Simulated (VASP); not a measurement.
Crystal: LaCuSb2.

```
La Cu Sb
1.0
     4.39655    0.00000    0.00000
     0.00000    4.39655    0.00000
     0.00000    0.00000   10.37949
La Cu Sb
2 2 4
Direct
  0.00000 0.50000 0.75071
  0.50000 0.00000 0.24929
  0.50000 0.50000 0.50000
  0.00000 0.00000 0.50000
  0.50000 0.50000 0.00000
  0.00000 0.00000 0.00000
  0.00000 0.50000 0.35664
  0.50000 0.00000 0.64336
```

The cell is a database's computed one.

```yaml
Program: VASP 6.6.1
Task: relaxation of cell and atoms
Functional: PBEsol
Potentials_or_basis: VASP PAW PBE potentials, release 64 (La, Cu, Sb)
Cutoff: 600 eV
k_mesh: 8 × 8 × 4
Occupations: methfessel-paxton, width 0.1 eV
Spin: no spin polarisation
```

At the start: pressure -2.8 GPa; volume 25.08 Å³/atom.

Task: How do energy, volume and symmetry change on relaxing?

Result: Over 14 steps the energy falls by 11.3 meV/atom and the volume is 24.03 Å³/atom (-4.2 %); space group P4/nmm (No. 129, to 0.05 Å).

Step by step:
```csv
step,energy change (eV),largest force (eV/Å),pressure (GPa),volume (Å³)
1,0.0000,0.2429,-2.79,200.63
2,-0.0458,0.3888,2.19,188.23
3,-0.0742,0.2972,0.12,192.80
4,-0.0834,0.1924,0.06,192.67
5,-0.0891,0.0295,0.01,192.47
6,-0.0902,0.0130,-0.04,192.53
7,-0.0906,0.0236,-0.12,192.59
8,-0.0906,0.0161,-0.16,192.58
9,-0.0904,0.0218,0.25,191.66
10,-0.0907,0.0199,0.01,192.20
11,-0.0907,0.0215,0.03,192.21
12,-0.0907,0.0187,-0.07,192.40
13,-0.0907,0.0192,0.00,192.25
14,-0.0908,0.0082,0.01,192.24
```

Final structure:
```
La Cu Sb
1.0
     4.33900    0.00000    0.00000
     0.00000    4.33900    0.00000
     0.00000    0.00000   10.21112
La Cu Sb
2 2 4
Direct
  0.00000 0.50000 0.74769
  0.50000 0.00000 0.25231
  0.50000 0.50000 0.50000
  0.00000 0.00000 0.50000
  0.50000 0.50000 0.00000
  0.00000 0.00000 0.00000
  0.00000 0.50000 0.35209
  0.50000 0.00000 0.64791
```

Caveat: the PAW data sets were made with another functional, which shifts forces and pressure a little.

Run time: the PBEsol cell relaxation behind this (8 atoms in its input) took 24 min of wall time on 2 MPI ranks of AMD EPYC 9R45 (Zen 5). The command was `mpirun -np 2 vasp_std > vasp.out`. The host was shared with other jobs.
